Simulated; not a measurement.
**Property card for SiC**

The calculation used an electronic-structure code, DFT PBE, scalar-relativistic, plane waves, PAW.

Cutoff 420 eV; k points 10×10×10 on the computed 2-atom cell (Γ-centred); Gaussian smearing, width 0.02 eV; no spin polarisation.

The structure is relaxed at this level of theory with its symmetry kept.

Space group F-43m (No. 216). a = 4.380 Å, b = 4.380 Å, c = 4.380 Å, α = 90.00°, β = 90.00°, γ = 90.00°
| atom | site | symmetry | x | y | z |
| --- | --- | --- | --- | --- | --- |
| Si | 4a | -43m | 0.0000 | 0.0000 | 0.0000 |
| C | 4d | -43m | 0.2500 | 0.2500 | 0.7500 |

```
Space group                                                                                                                                 : F-43m (No. 216)
Volume per atom                                                                                                                             : 10.50 Å³
Formation energy from the elements' standard states (uncorrected)                                                                           : -0.203 eV/atom
Kohn–Sham band gap                                                                                                                          : 1.37 eV, indirect from Γ to X
Löwdin character of the top 1 eV of the valence band                                                                                        : C 2p 82 %, Si 3p 14 %
Löwdin character of the lowest 1 eV of the conduction band                                                                                  : Si 3p 50 %, C 2s 27 %, unprojected 16 %
Electron masses at the edge by Cartesian direction of the standard setting (m_e; degenerate bands sorted by energy; no spin-orbit coupling) : x: 0.68; y: 0.23; z: 0.23
Hole masses at the edge by Cartesian direction of the standard setting (m_e; degenerate bands sorted by energy; no spin-orbit coupling)     : x: 0.59, 0.59, 0.36; y: 0.59, 0.59, 0.36; z: 0.59, 0.59, 0.36
Bulk modulus                                                                                                                                : 213 GPa
Its pressure derivative                                                                                                                     : 3.9
Bader charges (e)                                                                                                                           : Si (1 in the cell) 2.75, C (1 in the cell) -2.75
```

Timing: 13 of the runs behind this (inputs of 2 to 4 atoms) took 0.64 to 17 s of wall time each (median 0.79 s), on 1 to 2 threads of Intel Xeon 6975P-C (Granite Rapids) or Intel Xeon Platinum 8259CL (Skylake/Cascade Lake), where recorded. For example: PBE single point (8 runs), 0.64 to 17 s each on one thread; PBE cell relaxation, 7.8 s on 2 threads. Launch command of the longest: `dft run input.yaml --threads 1 --pin off --max-ram 2560MiB --backend cpu --events-out ev --progress --plain --runs-dir out`. The times give a sense of scale, and aren't a controlled comparison. Some hosts were shared, and the program was a development build.
